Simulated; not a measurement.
# Time and memory for SiO₂

```yaml
crystal:
  lattice:
    - [8.27706003, 0.0, 0.0]
    - [0.0, 4.40433797, 2.4810154021]
    - [0.0, -4.40433797, 2.4810154021]
  atoms:
    - { symbol: Si, position: [0.93732906, 0.33132652, 0.65976343] }
    - { symbol: Si, position: [0.43732906, 0.65976343, 0.33132652] }
    - { symbol: Si, position: [0.56267094, 0.33132652, 0.65976343] }
    - { symbol: Si, position: [0.06267094, 0.65976343, 0.33132652] }
    - { symbol: O, position: [0.0, 0.39658322, 0.39658322] }
    - { symbol: O, position: [0.54331973, 0.96807212, 0.53467447] }
    - { symbol: O, position: [0.25, 0.73876801, 0.42638748] }
    - { symbol: O, position: [0.45668027, 0.53467447, 0.96807212] }
    - { symbol: O, position: [0.75, 0.42638748, 0.73876801] }
    - { symbol: O, position: [0.04331973, 0.53467447, 0.96807212] }
    - { symbol: O, position: [0.5, 0.39658322, 0.39658322] }
    - { symbol: O, position: [0.95668027, 0.96807212, 0.53467447] }
kpoints:
  mp_grid: { grid: [3, 6, 6] }
scf:
  occupations: { method: fermi_dirac, width: 0.02 }
hamiltonian:
  xc: pbe
  pseudopotentials: { kind: paw, frozen_core: stored }
output:
  forces: true
  stress: true
  populations: true
  efg: { quadrupole_moments_barn: { O: -0.02558 } }
  write_density: true
  write_potential: true
  elf: true
  volumetric_format: npy
```

```sh
dft run input.yaml --threads 1 --pin off --max-ram 3072MiB --backend cpu --events-out ev --progress --plain --runs-dir out
```

It runs on 1 thread of Intel Xeon Platinum 8488C (Sapphire Rapids) (x86_64; 16 cores open to the job, memory cap 3.0 GiB, no GPU), a shared host with a load of 0.2 a core.

Q: How much time and memory should be set aside?

A: About 15 s of wall time (15 s of CPU time) and 0.51 GiB. The run holds 64 valence electrons in 44 bands, about 3541 plane waves a k-point and 26 irreducible k-points, and took 7 SCF iterations. Times on a shared host vary by tens of per cent.
